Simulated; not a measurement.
Runs of the program on SiRu. Symmetry: Pm-3m, No. 221, cubic system. Conventional cell: a = 2.916 Å, b = 2.916 Å, c = 2.916 Å, α = 90.00°, β = 90.00°, γ = 90.00°. Ru (site symmetry m-3m) has 8 Si at 2.53 Å as nearest neighbours. Si (site symmetry m-3m) has 8 Ru at 2.53 Å as nearest neighbours. The cell comes from a database or a generator and needn't be the stable form of this composition.

| task | level | spin | cell | k mesh | cutoff (eV) | points for each segment of the path | gap on the mesh (eV) | pressure (GPa) | relaxed volume (Å³/atom) |
| --- | --- | --- | --- | --- | --- | --- | --- | --- | --- |
| single point | B3LYP | off | as given | 5 × 5 × 5 | 420 | - | 1.16 | (c) | - |
| band structure | HSE03 | off | as given | 5 × 5 × 5 | 420 | 4 | - | -3.7 | - |
| single point | HSE06 | SOC, no magnetisation | as given | 4 × 4 × 4 | 420 | - | none | (b) | - |
| relaxation of cell and atoms | HSEsol | off | relaxed | 5 × 5 × 5 | 420 | - | 0.69 | 0.0 | 12.03 |
| single point | r2SCANh | off | as given | 5 × 5 × 5 | 500 | - | 0.82 | -3.9 | - |
| band structure | HSE06 | off | as given | 5 × 5 × 5 | 420 | 4 | - | -4.3 | - |
| single point | PBE0 | SOC, no magnetisation | as given | 4 × 4 × 4 | 420 | - | none | (a) | - |
| relaxation of cell and atoms | HSE06 | off | relaxed | 5 × 5 × 5 | 420 | - | (d) | 0.0 | 12.21 |
| relaxation of cell and atoms | B3LYP | off | relaxed | 5 × 5 × 5 | 420 | - | 1.14 | 0.0 | 12.70 |
| band structure | HSEsol | off | as given | 5 × 5 × 5 | 420 | 4 | - | -8.9 | - |
| relaxation of cell and atoms | PBEsol0 | off | relaxed | 5 × 5 × 5 | 420 | - | 1.22 | 0.0 | 12.01 |
| relaxation of cell and atoms | PBE0 | off | relaxed | 5 × 5 × 5 | 420 | - | 1.20 | 0.0 | 12.21 |

Alike in all rows: potentials or basis built-in PAW; smearing fermi-dirac 0.05 eV; the mesh is coarse, so values aren't converged.

Task: Fill in the values left out.

Result: (a) -1.5; (b) -1.0; (c) 6.4; (d) 0.67.

Caveats: all runs use coarse meshes; the PAW data sets come from PBE, with cores solved anew for the run's functional, which leaves a small shift of forces and pressure; odd divisions of the mesh miss points on the zone boundary, where band edges often lie, so the gap on the mesh can be too wide (some runs); the thresholds are loose for stress (some runs); the plane-wave basis is chosen anew once the cell has moved, so the energies of steps on either side of that aren't comparable (some runs).

A k mesh can miss the band edges, and rows without SOC leave out spin-orbit coupling on Ru.

A gap of «none» marks a metal or a gap under the smearing width.

Timing: 12 timed runs behind this (inputs of 2 atoms) needed 12 to 92 s of wall time each (median 36 s), on one NVIDIA H100 GPU, with 2 threads of AMD EPYC 7R13 (Zen 3). Among them: r2SCANh single point, 12 s; PBE0 single point with spin-orbit coupling, 23 s; PBEsol0 cell relaxation, 31 s; HSEsol cell relaxation, 38 s; HSE03 band structure, 67 s; HSE06 cell relaxation, 92 s. The times give a sense of scale, and aren't a controlled comparison. The hosts were shared, so the times are rough. The program was a development build.
